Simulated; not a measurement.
Runs of the program on NbAs. The structure is tetragonal, space group I4_1md (No. 109). Conventional cell: a = 3.452 Å, b = 3.452 Å, c = 11.680 Å, α = 90.00°, β = 90.00°, γ = 90.00°. Around Nb (site symmetry 2mm) lie 6 As at 2.60 to 2.63 Å. Around As (site symmetry 2mm) lie 6 Nb at 2.60 to 2.63 Å.

```tsv
task	level	cell	cutoff (eV)	basis error allowed	gap on the mesh (eV)	pressure (GPa)	V0 of scaled cells (Å³/atom)	B0 (GPa)	largest force (eV/Å)
equation of state	r2SCAN	as given	-	0.002 eV/atom	-	-	17.58	173	-
single point	PBE	as given	267	0.001 eV/atom	none	3.3	-	-	0.30
equation of state	PBE	as given	-	0.001 eV/atom	-	-	17.73	(b)	-
single point	PBE	atoms moved at random, drawn with an rms of 0.05 Å	289	0.001 eV/atom	none	4.2	-	-	1.54
equation of state	LDA	as given	-	0.002 eV/atom	-	-	(a)	187	-
equation of state	PBEsol	as given	-	0.002 eV/atom	-	-	17.16	(c)	-
```

Alike in all rows: potentials or basis all-electron LAPW, scalar-relativistic; no spin polarisation; k mesh 11 × 11 × 11; smearing fermi-dirac 0.05 eV.

Estimate the missing entries.

(a) 16.85; (b) 163; (c) 179.

Caveats: the cell was scaled at fixed shape and fractional positions, which overstates the stiffness of a crystal with free parameters, most of all of layers and chains (some runs).

A k mesh can miss the band edges, and the runs leave out spin-orbit coupling on As, Nb.

A gap of «none» marks a metal or a gap under the smearing width.

Wall times with 4 atoms in the input: PBE single point (2 runs), 2.8 to 16 min each; PBEsol equation of state, 16 min; r2SCAN equation of state, 16 min; LDA equation of state, 17 min; PBE equation of state, 19 min. They ran on 2 threads of AMD EPYC 7R43 (Zen 3) or Arm Neoverse V1. The times give a sense of scale, and aren't a controlled comparison. The hosts were shared, so the times are rough. The program was a development build.
